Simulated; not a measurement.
This script makes an equation of state with a fit of AlAs, space group P6_3mc with the program, Python API.

`run_eos.py`:
```python
import warnings

import dft as az
from ase.eos import EquationOfState
from ase.units import GPa
import numpy as np

VECTORS = np.array([
    [4.00239, 0.0, 0.0],
    [-2.0012, 3.46617, 0.0],
    [0.0, 0.0, 6.5778],
])
SITES = [
    ("Al", [1 / 3, 2 / 3, 0.00068]),
    ("Al", [2 / 3, 1 / 3, 0.50068]),
    ("As", [1 / 3, 2 / 3, 0.37532]),
    ("As", [2 / 3, 1 / 3, 0.87532]),
]


def make_crystal(cell):
    crystal = az.Crystal(lattice=az.Lattice.of(cell))
    for symbol, position in SITES:
        crystal = crystal.atom(symbol, position)
    return crystal

warnings.simplefilter("ignore", az.DeckWarning)

volumes, energies = [], []
for scale in np.linspace(0.88, 1.12, 7):
    cell = VECTORS * scale ** (1 / 3)
    calc = make_crystal(cell).calculation()
    calc = calc.functional("lda")
    calc = calc.occupations(az.OccupationsMethod.FIXED).basis(500)
    calc = calc.kpoints(6, 6, 4)
    rep = calc.run(threads=1).report
    volumes.append(abs(np.linalg.det(cell)) / len(SITES))
    energies.append(rep["free_energy_ev"] / len(SITES))
    print(f"V = {volumes[-1]:8.4f} A^3/atom  F = {energies[-1]:.5f} eV/atom")

eos = EquationOfState(volumes, energies, eos="vinet")
v0, e0, bulk = eos.fit()
print(f"V0 = {v0:.4f} A^3/atom, E0 = {e0:.5f} eV/atom, B = {bulk / GPa:.1f} GPa")
```

From its runs, with one value withheld:

| V (Å³/atom) | F less the lowest row shown (meV/atom) |
| --- | --- |
| 20.076 | 60.73 |
| 20.988 | 18.34 |
| 21.901 | 0.00 |
| 22.813 | ? |
| 23.726 | 17.78 |
| 24.638 | 47.08 |
| 25.551 | 86.46 |

What is the missing energy at 22.813 Å³ an atom?

A third-order Birch-Murnaghan fit, E = E0 + (9 V0 B0 / 16) [(t - 1)³ B' + (t - 1)² (6 - 4t)] with t = (V0/V)^(2/3), through the 6 rows shown gives V0 = 22.292 Å³, B0 = 75.4 GPa, B' = 4.29 and E0 = -1.65 meV. At V = 22.813 Å³, t = 0.98472, and the fit interpolates to 1.10 meV. The run gave 1.07 meV, a miss of 0.03 meV.

Notes:
- Shape and fractional positions are held along the curve, so the bulk modulus is an upper value where they are free to relax, by a factor of two or more in layered or hydrogen-bonded cells.
- This cell is a computed structure, which may not be the phase found in nature.
- It ran for 29 s on 1 thread of Arm Neoverse V1 (shared host), peak memory 0.39 GiB.
